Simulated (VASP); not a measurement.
Set up this calculation in VASP 6.6.1, as the native input.

* Task: single point
* Functional: PBE
* Potentials or basis: VASP PAW PBE potentials, release 64 (Li_sv, H, F)
* Cutoff: 520 eV
* k mesh: 9 × 9 × 9
* Occupations: gaussian, width 0.02 eV
* Spin: no spin polarisation
* Dipole correction: no
* Further INCAR settings: ALGO = Normal; EDIFF = 1e-06; NBANDS = 17

The structure of LiHF2 lies in POSCAR:

```
LiHF2
1.0
    1.4910861277      0.8608789773      4.3074327581
   -1.4910861277      0.8608789773      4.3074327581
    0.0000000000     -1.7217579545      4.3074327581
Li H F
1 1 2
Direct
    0.0000000000      0.0000000000      0.0000000000
    0.5000000000      0.5000000000      0.5000000000
    0.4294950833      0.4294950833      0.4294950833
    0.5705049167      0.5705049167      0.5705049167
```

The cell comes from a database or a generator and needn't be the stable form of this composition.

The cell isn't the ideal one: strained and moved within a subgroup.

One way to write it, as run:

INCAR

```
SYSTEM = LiHF2
PREC = Accurate
ENCUT = 520
EDIFF = 1E-6
ISMEAR = 0
SIGMA = 0.02
LREAL = .FALSE.
LASPH = .TRUE.
NELM = 100
ALGO = Normal
ISIF = 2
LWAVE = .FALSE.
LCHARG = .FALSE.
GGA = PE
NBANDS = 17
```

KPOINTS

```
Automatic mesh
0
G
  9 9 9
  0 0 0
```

Potentials or basis: VASP PAW PBE potentials, release 64 (Li_sv, H, F).

Command:

```sh
$ cat potpaw_PBE.64/Li_sv/POTCAR potpaw_PBE.64/H/POTCAR potpaw_PBE.64/F/POTCAR > POTCAR
$ mpirun -np 1 vasp_std > vasp.out
```

It gave:

```yaml
Largest_force: 16.118 eV/Å
Band_gap_on_the_k_mesh: 8.10 eV, direct
```

Caveat: an odd mesh through Γ misses points on the zone boundary, where band edges often lie; forces of over 1 eV/Å show positions far from the minimum, so gaps and moduli don't describe the material at rest.

Run time: 52 s on 1 thread of AMD EPYC 9R45 96-Core Processor (Zen 5), on a shared host, peak memory 0.18 GiB.
